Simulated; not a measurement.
Geometry optimisation: input, command and trajectory.

```yaml
crystal:
  lattice:
    - [0.0, 3.656, 3.656]
    - [3.656, 0.0, 3.656]
    - [3.656, 3.656, 0.0]
  atoms:
    - { symbol: Na, position: [0.0, 0.0, 0.0] }
    - { symbol: Na, position: [0.25, 0.25, 0.25] }
    - { symbol: In, position: [0.5, 0.5, 0.5] }
    - { symbol: In, position: [0.75, 0.75, 0.75] }
basis:
  ecutwfc: 420
kpoints:
  mp_grid: { grid: [8, 8, 8] }
hamiltonian:
  xc: pbe
scf:
  occupations: { method: gaussian, width: 0.1 }
output:
  forces: true
  stress: true
  eigenvalues: true
relax:
  adjacent_minimum: "off"
  f_tol: 0.02
  max_steps: 70
  cell: { stress_tol: 0.1 }
```

```bash
dft run input.yaml --threads 2 --pin off --max-ram 5120MiB --backend cpu --events-out ev --progress --plain --runs-dir out
```

Computed with an electronic-structure code, DFT PBE, scalar-relativistic, plane waves, PAW.

Of 4 frames 4 are shown, positions in Å and forces in eV/Å; the SCF threshold varies from step to step. Steps run on the plane waves of an earlier cell, with a Pulay correction in the pressure. The basis is chosen afresh for the last frame, the zero of the energies, and can be on the way; energy and pressure step there, also at an unchanged geometry.

```xyz
4
Lattice="0.0000 3.6560 3.6560 3.6560 0.0000 3.6560 3.6560 3.6560 0.0000" Properties=species:S:1:pos:R:3:forces:R:3 pbc="T T T" step=1 free_energy_over_end_meV_per_atom=7.62 pressure_GPa=1.62
Na    0.0000    0.0000    0.0000    0.0000    0.0000    0.0000
Na    1.8280    1.8280    1.8280    0.0000    0.0000    0.0000
In    3.6560    3.6560    3.6560    0.0000    0.0000    0.0000
In    5.4840    5.4840    5.4840    0.0000    0.0000    0.0000
4
Lattice="0.0000 3.7044 3.7044 3.7044 0.0000 3.7044 3.7044 3.7044 0.0000" Properties=species:S:1:pos:R:3:forces:R:3 pbc="T T T" step=2 free_energy_over_end_meV_per_atom=1.16 pressure_GPa=0.56
Na    0.0000    0.0000    0.0000    0.0000    0.0000    0.0000
Na    1.8522    1.8522    1.8522    0.0000    0.0000    0.0000
In    3.7044    3.7044    3.7044    0.0000    0.0000    0.0000
In    5.5566    5.5566    5.5566    0.0000    0.0000    0.0000
4
Lattice="0.0000 3.7311 3.7311 3.7311 0.0000 3.7311 3.7311 3.7311 0.0000" Properties=species:S:1:pos:R:3:forces:R:3 pbc="T T T" step=3 free_energy_over_end_meV_per_atom=0.19 pressure_GPa=0.05
Na    0.0000    0.0000    0.0000    0.0000    0.0000    0.0000
Na    1.8656    1.8656    1.8656    0.0000    0.0000    0.0000
In    3.7311    3.7311    3.7311    0.0000    0.0000    0.0000
In    5.5967    5.5967    5.5967    0.0000    0.0000    0.0000
4
Lattice="0.0000 3.7311 3.7311 3.7311 0.0000 3.7311 3.7311 3.7311 0.0000" Properties=species:S:1:pos:R:3:forces:R:3 pbc="T T T" step=4 free_energy_over_end_meV_per_atom=0.00 pressure_GPa=0.05
Na    0.0000    0.0000    0.0000    0.0000    0.0000    0.0000
Na    1.8656    1.8656    1.8656    0.0000    0.0000    0.0000
In    3.7311    3.7311    3.7311    0.0000    0.0000    0.0000
In    5.5967    5.5967    5.5967    0.0000    0.0000    0.0000
```

Time: 13 s on 2 threads of Intel(R) Xeon(R) Platinum 8375C CPU @ 2.90GHz (Ice Lake) (shared host), peak memory 0.45 GiB.